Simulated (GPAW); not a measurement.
Here is a GPAW 26.7.0 calculation.

File run.py:

```python
from ase import Atoms
from ase.filters import FrechetCellFilter
from ase.io import write
from ase.optimize import BFGS
from ase.units import GPa
from gpaw import GPAW, PW, setup_paths

setup_paths.insert(0, '.')

atoms = Atoms(['S', 'Li', 'Li'],
              cell=[[0.0, 2.8445, 2.8445],
                    [2.8445, 0.0, 2.8445],
                    [2.8445, 2.8445, 0.0]],
              scaled_positions=[[0.0, 0.0, 0.0],
                                [0.75, 0.75, 0.75],
                                [0.25, 0.25, 0.25]],
              pbc=True)

calc = GPAW(mode=PW(800),
            xc='PBEsol',
            kpts={'size': (8, 8, 8), 'gamma': True},
            occupations={'name': 'fermi-dirac', 'width': 0.05},
            nbands=12,
            convergence={'density': 1e-05, 'forces': 0.0001},
            maxiter=150,
            txt='gpaw.txt')
atoms.calc = calc
opt = BFGS(FrechetCellFilter(atoms, scalar_pressure=20 * GPa), trajectory='relax.traj', logfile='-')
done = opt.run(fmax=0.02, steps=60)
calc.write('gs.gpw')
write('result.traj', atoms)
print('Converged:', done)
print('Cell:', atoms.cell.cellpar().round(4))
print('Volume:', round(atoms.get_volume(), 4))
print(atoms.get_scaled_positions().round(5))
```

Potentials or basis: PAW data sets generated in the run's folder for this functional, pw.

Run with:

```console
$ gpaw-setup -f PBEsol Li S
$ OMP_NUM_THREADS=1 python run.py
```

(1) What does it give for the space group after relaxing (to 0.05 Å)?

(2) What does it give for the relaxed cell?

Results:

(1) Fm-3m (No. 225).

(2) a = 3.652 Å, b = 3.652 Å, c = 3.652 Å, α = 60.00°, β = 60.00°, γ = 60.00°.

Caveat: the real-space grid changes only in steps as the cell moves.

Time and hardware: the PBEsol cell relaxation behind this (3 atoms in its input) needed 62 s (wall time) on one thread of Arm Neoverse V2. The host was shared with other jobs.
